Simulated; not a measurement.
# CaF2 (Fluorite) (Fm-3m): notebook

Runs on CaF2 (Fluorite). Level: PBEsol. Tasks: band structure.

All numbers are computed with an electronic-structure code; they aren't measurements. Logs are shortened: lines on timing, memory, paths and dates and some standing lists are left out, and cuts for length are marked.

## Step 1: Starting point

Symmetry: Fm-3m, No. 225, cubic system. The conventional cell has a = 5.462 Å, b = 5.462 Å, c = 5.462 Å, α = 90.00°, β = 90.00°, γ = 90.00°. Ca (site symmetry m-3m) has 8 F at 2.37 Å as nearest neighbours. F (site symmetry -43m) has 4 Ca at 2.37 Å as nearest neighbours.

## Step 2: Band structure, PBEsol

The input, input.yaml:

```yaml
crystal:
  lattice:
    - [0.0, 2.731, 2.731]
    - [2.731, 0.0, 2.731]
    - [2.731, 2.731, 0.0]
  atoms:
    - { symbol: Ca, position: [0.0, 0.0, 0.0] }
    - { symbol: F, position: [0.75, 0.75, 0.75] }
    - { symbol: F, position: [0.25, 0.25, 0.25] }
kpoints:
  mp_grid: { grid: [8, 8, 8] }
  band_path:
    path:
      - [0.0, 0.0, 0.0]
      - [0.5, 0.0, 0.5]
      - [0.5, 0.25, 0.75]
      - [0.375, 0.375, 0.75]
      - [0.0, 0.0, 0.0]
      - [0.5, 0.5, 0.5]
      - [0.625, 0.25, 0.625]
      - [0.5, 0.25, 0.75]
    npoints: 12
scf:
  occupations: { method: fermi_dirac, width: 0.05 }
hamiltonian:
  xc: pbesol
  pseudopotentials: { kind: all_electron, lapw: { basis_error: 0.002 } }
output:
  forces: true
  stress: true
  eigenvalues: true
```

Potentials or basis: all-electron LAPW, scalar-relativistic.

Run with:

```console
> dft run input.yaml --threads 2 --pin off --max-ram 8192MiB --backend cpu --events-out ev --progress --plain --runs-dir out
```

What it wrote:

```text
Warning: RAYON_NUM_THREADS=2 ignored (pool sized by the plan → 2); use --threads N
LAPW: plane waves up to 7.939 Å⁻¹, error target 2.0e-3 eV per atom; small_component_spin mean_spin; F in spheres of 1.153 Å, 7 of its electrons in bands, Dirac shells []; Ca in spheres of 1.212 Å, 18 of its electrons in bands, Dirac shells [] (how accurate: hamiltonian.pseudopotentials.lapw.basis_error, Limitations)
Engine: dft, aarch64-unknown-linux-gnu
Pseudopotentials: kind: all_electron
Pseudopotential: Ca, LAPW, valence charge 18, lapw/all_electron/scalar/gaussian/Ca, Koelling and Harmon's equation, gaussian nucleus
Pseudopotential: F, LAPW, valence charge 7, lapw/all_electron/scalar/gaussian/F, Koelling and Harmon's equation, gaussian nucleus
Functional definition: PBEsol
  exchange = pbesol_x
  correlation = pbesol_c
Crystal: 3 atoms, lattice volume = 40.738 Å³
Basis set: ecut = 240.1448031193695 eV, 331 PW (Γ), exchange–correlation at level 2
Bands: 20, of which v1, the nominal top of the filled ones, is band 16 counted from 1 (15 counted from 0)
Symmetry: 48 space group operations
Space group: Fm-3m (ITA 225), of the structure as read, at distance tolerance 3.4e-5 Å
k-points: 29 of 512
Non-local potential: Ca, projectors of the file, none
Non-local potential: F, projectors of the file, none
Initial density: superposition of atomic densities (chi_scale 0.1, normalization cell, long waves kept (reshape's long-wave potential 0.00 eV rms))
Initial wavefunctions: plane waves of lowest kinetic energy (no species holds an atomic orbital)
Functional: x = pbesol(κ = 0.804, μ = 0.12345679012345678), c = pbesol(β = 0.046)
iter 1 solved again at ethr=3.26e-3 eV; its pass at ethr=1.00e-1 eV (dr2=1.04e0 eV) is discarded
SCF iter   1: F=—  HF=-23920.482420 eV  |F-HF|=—  |Δ(HF+E_count)|=         —  Δρ=4.60e-2  dr2=1.04e0  ethr=3.26e-3  ⟨swp⟩=2.0  Hψ=3743  notcnv=0
preconditioner: auto → none  [insulator: Δε(μ)=8.693 eV  Ē_g=19.559 eV  σ=0.050 eV  W_gap=1.00  n_scr=14 (ndim 8)  ℏωp=27.3 eV  f_vac=0.000  D(μ)=0.00/eV (n_scr^D=0)  ε∞_Penn≈2.9]
iter 2 solved again at ethr=1.53e-4 eV; its pass at ethr=3.26e-3 eV (dr2=4.89e-2 eV) is discarded
SCF iter   2: F=—  HF=-23919.581834 eV  |F-HF|=—  |Δ(HF+E_count)|=   9.01e-1  Δρ=8.74e-3  dr2=4.89e-2  ethr=1.53e-4  ⟨swp⟩=2.0  Hψ=3276  notcnv=0
SCF iter   3: F=—  HF=-23919.347383 eV  |F-HF|=—  |Δ(HF+E_count)|=   2.34e-1  Δρ=1.01e-2  dr2=5.52e-2  ethr=1.53e-4  ⟨swp⟩=3.0  Hψ=2084  notcnv=0
SCF iter   4: F=—  HF=-23919.359699 eV  |F-HF|=—  |Δ(HF+E_count)|=   1.23e-2  Δρ=9.79e-4  dr2=6.49e-4  ethr=1.53e-4  ⟨swp⟩=2.0  Hψ=1854  notcnv=0
SCF iter   5: F=—  HF=-23919.360310 eV  |F-HF|=—  |Δ(HF+E_count)|=   6.12e-4  Δρ=2.81e-4  dr2=5.44e-5  ethr=2.03e-6  ⟨swp⟩=2.9  Hψ=1859  notcnv=0
SCF iter   6: F=—  HF=-23919.360447 eV  |F-HF|=—  |Δ(HF+E_count)|=   1.37e-4  Δρ=9.73e-5  dr2=5.68e-6  ethr=1.70e-7  ⟨swp⟩=3.0  Hψ=1907  notcnv=0
SCF iter   7: F=—  HF=-23919.360442 eV  |F-HF|=—  |Δ(HF+E_count)|=   5.30e-6  Δρ=2.70e-5  dr2=4.27e-7  ethr=1.78e-8  ⟨swp⟩=2.0  Hψ=1769  notcnv=0
SCF iter   8: F=-23919.360441 eV  HF=-23919.360441 eV  |F-HF|=8.85e-9  |Δ(HF+E_count)|=   3.84e-7  Δρ=2.78e-6  dr2=4.41e-9  ethr=1.33e-9  ⟨swp⟩=2.0  Hψ=1769  notcnv=0
SCF 1 converged in 8 iterations: F = -23919.360441 eV  dr2 = 4.41e-9
NSCF: frozen V_eff on 85 k-points
SCF converged after 8 iterations
Free energy (F): -23919.360441 eV
Harris-Foulkes:  -23919.360441 eV  (|F-HF|=8.85e-9)
Internal energy: -23919.360441 eV  (E = F + TS)
E sigma→0 (E₀):  -23919.360441 eV
Fermi energy:    7.147312 eV
--- Per-component energies (eV) ---
  E_band       = -2894.766857
  E_kinetic    = 24052.193559
  E_xc         = -1513.057844
  E_electrostatic = -46458.496155  (all electrons and nuclei)
  E_smearing   = -0.000000  (= −TS)
  E_closure    = 0.000000  (closes the sum)
  E_atoms      = -23901.477175  (free atoms, spherical and without spin; not in F)
  Σ components = -23919.360441   (vs F -23919.360441, Δ=0.00e0)
  Basis errors (estimates in eV, not in F): energy 7.9e-4 per atom: plane waves 7.6e-4 (4.2e-4 summed), levels above the bands 2.1e-63, relativity 1.6e-7, radial functions 2.4e-5, core shells 7.5e-9; eigenvalues (radial functions only) 7.4e-6; not estimated: angular momenta, meshes, grids; target (lapw.basis_error) 2.0e-3; muffin-tin radii F 1.153 Å, Ca 1.212 Å
--- Forces (eV/Å), atoms counted from 1 ---
  atom   1  Ca     0.00000000     0.00000000    -0.00000000
  atom   2  F     -0.00000000     0.00000000    -0.00000000
  atom   3  F     -0.00000000     0.00000000     0.00000000
  max |Σ_I F_I| component: 9.25e-18 eV/Å
--- Stress (GPa, compression-positive) ---
       -1.883828       0.000000      -0.000000
        0.000000      -1.883828      -0.000000
       -0.000000      -0.000000      -1.883828
  P = ⅓ Tr σ = -1.8838 GPa (-18.838 kbar)
--- Band table (eV; the first three rows and the last of 29) ---
  k-point 0: bands = ["-398.7883", "-319.4858", "-319.4858", "-319.4858", "-32.2947", "-16.2913", "-15.5047", "-13.3163", "-13.3163", "-13.3163", "1.3861", "1.3861", "1.3861", "3.2668", "3.2668", "3.2668", "10.6302", "12.6541", "12.6541", "14.7511"]
  k-point 1: bands = ["-398.7883", "-319.4858", "-319.4858", "-319.4858", "-32.2897", "-16.3325", "-15.5452", "-13.3227", "-13.3227", "-13.2461", "1.4573", "1.4573", "1.5154", "3.0815", "3.1941", "3.1941", "11.0339", "12.6878", "12.6878", "14.5984"]
  k-point 2: bands = ["-398.7883", "-319.4858", "-319.4858", "-319.4858", "-32.2774", "-16.4022", "-15.6760", "-13.3380", "-13.3380", "-13.0694", "1.6442", "1.6442", "1.8213", "2.6946", "3.0093", "3.0093", "11.9491", "12.7681", "12.7681", "14.3483"]
  k-point 28: bands = ["-398.7883", "-319.4858", "-319.4858", "-319.4858", "-32.2485", "-16.2784", "-16.2784", "-13.4270", "-12.9727", "-12.9727", "1.2358", "1.3640", "2.4698", "2.4698", "3.2420", "3.4335", "11.8841", "13.2541", "13.4202", "13.4202"]
```

Run time: 5.3 s. Hardware: 2 threads of Arm Neoverse V2, shared host; peak memory 0.27 GiB.

Results:

- Free energy: -23919.3604 eV
- Pressure: -1.9 GPa
- Band gap on the k mesh: 7.11 eV, indirect (least direct gap 7.36 eV)
- Band gap along the path: 7.11 eV, indirect (least direct gap 7.36 eV)

Levels at the corners of the path, in eV from the valence-band top:
```tsv
point	band 14	band 15	band 16	band 17	band 18	band 19
Γ	-0.26	-0.26	-0.26	7.11	9.13	9.13
X	-0.37	-0.37	0.00	8.03	9.48	10.08
W	-1.05	-0.28	-0.09	8.36	9.73	9.90
K	-0.65	-0.45	-0.10	8.29	9.67	9.80
Γ	-0.26	-0.26	-0.26	7.11	9.13	9.13
L	-1.26	-0.85	-0.85	9.35	9.35	9.71
U	-0.65	-0.45	-0.10	8.29	9.67	9.80
W	-1.05	-0.28	-0.09	8.36	9.73	9.90
```

## Step 3: Band structure, PBEsol

input.yaml, as its differences from that of step 2:

```diff
@@ -26,3 +26,6 @@
   xc: pbesol
-  pseudopotentials: { kind: all_electron, lapw: { basis_error: 0.002 } }
+  pseudopotentials:
+    kind: all_electron
+    lapw: { basis_error: 0.002 }
+    relativity: none
 output:
```

Potentials or basis: all-electron LAPW, non-relativistic.

Run with:

```console
> dft run input.yaml --threads 2 --pin off --max-ram 8192MiB --backend cpu --events-out ev --progress --plain --runs-dir out
```

It took 5.1 s on 2 threads of Arm Neoverse V2, shared host; peak memory 0.27 GiB.

It converged, with:

```
Free energy             : -23833.6644 eV
Pressure                : -1.8 GPa
Band gap on the k mesh  : 7.18 eV, indirect (least direct gap 7.44 eV)
Band gap along the path : 7.18 eV, indirect (least direct gap 7.44 eV)
```

Levels at the corners of the path, in eV from the valence-band top:
| point | band 13 | band 14 | band 15 | band 16 | band 17 | band 18 | band 19 | band 20 |
| --- | --- | --- | --- | --- | --- | --- | --- | --- |
| Γ | -2.14 | -0.26 | -0.26 | -0.26 | 7.18 | 9.05 | 9.05 | 11.13 |
| X | -1.66 | -0.37 | -0.37 | 0.00 | 7.99 | 9.41 | 9.99 | 10.76 |
| W | -1.05 | -1.05 | -0.28 | -0.09 | 8.32 | 9.65 | 9.82 | 9.82 |
| K | -1.52 | -0.65 | -0.45 | -0.10 | 8.25 | 9.60 | 9.71 | 10.23 |
| Γ | -2.14 | -0.26 | -0.26 | -0.26 | 7.18 | 9.05 | 9.05 | 11.13 |
| L | -1.30 | -1.25 | -0.84 | -0.84 | 9.28 | 9.28 | 9.65 | 10.56 |
| U | -1.52 | -0.65 | -0.45 | -0.10 | 8.25 | 9.60 | 9.71 | 10.23 |
| W | -1.05 | -1.05 | -0.28 | -0.09 | 8.32 | 9.65 | 9.82 | 9.82 |

As with any semilocal functional, this PBEsol gap is likely too small.
